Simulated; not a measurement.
## HgF2 with Rb replacing Hg, one structure, two calculations

Cell: a supercell of HgF2 (fluorite type, Fm-3m) built from an entry of the Crystallography Open Database (COD), with the ions relaxed around the defect (PBE).

Space group Fm-3m (No. 225); a = 11.0800 Å.

```
site  Wyckoff  site symmetry       x       y       z
  Rb       4a           m-3m  0.0000  0.0000  0.0000
 Hg2      24d           m.mm  0.2500  0.2500  0.0000
 Hg8       4b           m-3m  0.5000  0.5000  0.5000
  F9      32f            .3m  0.1351  0.1351  0.1351
 F12      32f            .3m  0.6226  0.3774  0.3774
```

One atom of each set is listed; the run and its k-mesh use a cell of 24 atoms with edges of 7.83, 7.83, 7.83 Å.

First run. Computed with an electronic-structure code: DFT, PBE, plane waves and PAW, scalar-relativistic, 420 eV cutoff, Γ-centred 3×3×3 k-points, Fermi–Dirac smearing 0.01 eV, cell charge -1.

```tsv
site	V_zz (10²¹ V/m²)	η
Rb	0.00	–
Hg2	-3.94	0.81
F9	-7.18	0.00
F12	0.28	0.00
```

Second run. The same atoms and settings, except that the functional is r2SCAN and the cutoff is 500 eV.

**Question.** What does the second run give?

**Answer.** 

| site | V_zz | η | change of V_zz |
| --- | --- | --- | --- |
| Rb | 0.00 | – | 0.00 |
| Hg2 | -4.53 | 0.89 | -0.59 |
| F9 | -6.87 | 0.00 | +0.31 |
| F12 | 0.18 | 0.00 | -0.10 |

The largest change of V_zz is on Hg2, from -3.94 to -4.53. In per cent, |V_zz| changes by +15 on Hg, -4 on F (all sites that start above 0.5). Other sites without a gradient aren't listed.

The defect repeats with the cell of 24 atoms, so it feels its images: sites between two images don't show the values beside a lone defect, and zeros or small values of η there can come from the images' arrangement. The relaxation keeps the site symmetry m-3m of the start, so the impurity can't leave its site; a start off the site could end lower. A uniform background compensates the cell's charge. Spin–orbit coupling is left out, which by the program's warning shifts gradients at and beside heavy atoms such as Hg by some per cent, and by up to a factor of two.
For the first run: The cell keeps the host's lattice, where the PBE pressure is 9 GPa (in a charged cell this depends on the convention for the mean potential).

Run times: of two timed runs behind this (inputs of 24 atoms), the shorter needed 23 s of wall time and the longer 25 s, on one thread of Intel Xeon 6975P-C (Granite Rapids). Launch command: `dft run input.yaml --threads 1 --pin off --max-ram 3072MiB --backend cpu --events-out ev --progress --plain --runs-dir out`. The machines were shared with other jobs. The program was a development build.
